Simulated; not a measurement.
Input file:

```yaml
crystal:
  lattice:
    - [2.7771790596, 0.0, 0.0]
    - [-1.3885895298, 2.4051076165, 0.0]
    - [0.0, 0.0, 4.16386207]
  atoms:
    - { symbol: Zn, position: [0.801695774, 0.33333333, 0.5] }
    - { symbol: Ir, position: [0.0, 0.0, 0.0] }
basis:
  ecutwfc: 420
kpoints:
  mp_grid: { grid: [15, 15, 10] }
hamiltonian:
  xc: pbesol
scf:
  occupations: { method: gaussian, width: 0.1 }
output:
  forces: true
  stress: true
  eigenvalues: true
```

Launched with
```bash
dft run input.yaml --threads 1 --pin off --max-ram 1331MiB --backend cpu --events-out ev --progress --plain --runs-dir out
```

The calculation used DFT PBEsol, scalar-relativistic, plane waves, PAW.

Part of what the program printed, abridged (iterations and final results):

```
SCF iter   1: F=—  HF=-15080.085033 eV  |F-HF|=—  |Δ(HF+E_count)|=         —  Δρ=6.96e-3  dr2=1.27e-2  ethr=1.77e-3  ⟨swp⟩=5.0  Hψ=54623  notcnv=0
SCF iter   2: F=—  HF=-15080.084272 eV  |F-HF|=—  |Δ(HF+E_count)|=   7.61e-4  Δρ=4.16e-3  dr2=6.78e-3  ethr=4.37e-5  ⟨swp⟩=2.4  Hψ=23578  notcnv=0
SCF iter   3: F=—  HF=-15080.083210 eV  |F-HF|=—  |Δ(HF+E_count)|=   1.06e-3  Δρ=1.51e-3  dr2=4.34e-4  ethr=2.34e-5  ⟨swp⟩=2.2  Hψ=16506  notcnv=0
SCF iter   4: F=—  HF=-15080.083027 eV  |F-HF|=—  |Δ(HF+E_count)|=   1.83e-4  Δρ=2.12e-4  dr2=5.62e-6  ethr=1.50e-6  ⟨swp⟩=2.0  Hψ=17969  notcnv=0
SCF iter   5: F=—  HF=-15080.083020 eV  |F-HF|=—  |Δ(HF+E_count)|=   7.03e-6  Δρ=5.30e-5  dr2=3.94e-7  ethr=1.94e-8  ⟨swp⟩=2.6  Hψ=22672  notcnv=0
SCF iter   6: F=-15080.083020 eV  HF=-15080.083020 eV  |F-HF|=1.46e-8  |Δ(HF+E_count)|=   8.17e-8  Δρ=1.10e-5  dr2=2.73e-8  ethr=3.45e-10  ⟨swp⟩=5.8  Hψ=53417  notcnv=0
SCF 1 converged in 6 iterations: F = -15080.083020 eV  dr2 = 2.73e-8
SCF converged after 6 iterations
Free energy (F): -15080.083020 eV
Harris-Foulkes:  -15080.083020 eV  (|F-HF|=1.46e-8)
Internal energy: -15080.075609 eV  (E = F + TS)
E sigma→0 (E₀):  -15080.079314 eV
Entropy (-TS):   -0.007411 eV (-3.705 meV/atom)
Fermi energy:    18.484063 eV
--- Per-component energies (eV) ---
  E_band       = -47.774937
  E_kinetic    = 756.379336
  E_local      = -2630.157643  (includes V_loc(G=0)·N_el)
  E_nonlocal   = 688.955140
  E_hartree    = 1058.456693
  E_xc         = -403.486813
  E_vxc        = -353.873597  (∫ρ·V_xc dr)
  E_paw        = -10876.965140  (= ΣΔE_a)
  E_vpaw       = -625.987659  (= ΣTr[D̂ρ^β])
  E_aug_tail   = -0.000313  (compensation charges beyond the density's cutoff)
  E_ewald      = -3674.319508
  E_core_change = 1.062640  (= ΣΔE_core)
  E_smearing   = -0.007411  (= −TS)
--- Forces (eV/Å), atoms counted from 1 ---
  atom   1  Zn    -0.92820366     0.43641389     0.00000000
  atom   2  Ir     0.92819727    -0.43641244     0.00000000
--- Stress (GPa, compression-positive) ---
       -3.552618      -4.089870       0.000000
       -4.089869      -3.095194       0.000000
        0.000000       0.000000       6.159682
  P = ⅓ Tr σ = -0.1627 GPa (-1.627 kbar)
--- Band table (eV; the first three rows and the last of 678) ---
  k-point 0: bands = ["-73.3799", "-30.1220", "-30.0952", "-30.0695", "7.9563", "10.6268", "11.3602", "11.3964", "11.5951", "11.8153", "13.4452", "15.8690", "15.9777", "17.7496", "18.4224", "18.5326", "24.0343", "32.4020", "34.5600"]
  k-point 1: bands = ["-73.3799", "-30.1220", "-30.0956", "-30.0695", "8.0663", "10.6364", "11.3595", "11.3925", "11.6047", "11.8059", "13.3694", "15.8834", "15.9740", "17.3565", "18.4255", "18.4784", "24.6400", "32.4575", "34.6457"]
  k-point 2: bands = ["-73.3799", "-30.1220", "-30.0967", "-30.0695", "8.3900", "10.6583", "11.3571", "11.3859", "11.6257", "11.7814", "13.1144", "15.9202", "15.9655", "16.5226", "18.3746", "18.4405", "26.0751", "32.6028", "34.8281"]
  k-point 677: bands = ["-73.3487", "-30.5251", "-30.2430", "-30.0349", "10.7911", "10.9040", "11.3671", "11.5250", "11.9482", "12.8891", "13.2476", "16.7613", "16.7772", "17.9885", "18.3440", "20.4286", "22.8738", "25.4622", "29.4648"]
```

The calculation finished and met its thresholds.

Spin–orbit coupling is left out, which can shift energies with elements as heavy as these.

Time and hardware: the PBEsol single point behind this (2 atoms in its input) took 17 s of wall time on one thread (processor not recorded). The program was a development build.
